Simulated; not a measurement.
# Two states of NiF2

```
CELL_PARAMETERS angstrom
4.65867 0.00000 0.00000
0.00000 4.65867 0.00000
0.00000 0.00000 3.08968
ATOMIC_POSITIONS crystal
Ni 0.00000 0.00000 0.00000
Ni 0.50000 0.50000 0.50000
F 0.30120 0.30120 0.00000
F 0.19880 0.80120 0.50000
F 0.69880 0.69880 0.00000
F 0.80120 0.19880 0.50000
```

Level: PBE; 420 eV; 5×5×8 Γ-centred mesh; gaussian occupations (width 0.0464 eV); the program, fixed geometry.

State A: Ni1 down, Ni2 up (collinear spin). State B: Ni1 up, Ni2 up (collinear spin).

Problem. Compare the two self-consistent states.

Solution. State A is lower by 21.5 meV an atom at zero smearing.

```json
{"state": "A", "free energy (meV/atom)": "0.0", "largest moment in a small sphere (μB)": "1.59", "net moment (μB/cell)": "0.00", "gap on mesh (eV)": "1.43", "pressure (GPa)": "3.0", "largest force (eV/Å)": "0.13"}
{"state": "B", "free energy (meV/atom)": "21.5", "largest moment in a small sphere (μB)": "1.67", "net moment (μB/cell)": "4.00", "gap on mesh (eV)": "0.79", "pressure (GPa)": "3.8", "largest force (eV/Å)": "0.18"}
```

Origin: a database entry at a rescaled volume. Caveats: gaps of Fe, Co and Ni magnets come out low on these datasets; an odd or shifted mesh can miss the band edges, so this level's true gap may be smaller.

Run times: of two timed runs behind this (inputs of 6 atoms), the shorter took 49 s of wall time and the longer 1.9 min, on one thread (processor not recorded). The program was a development build.
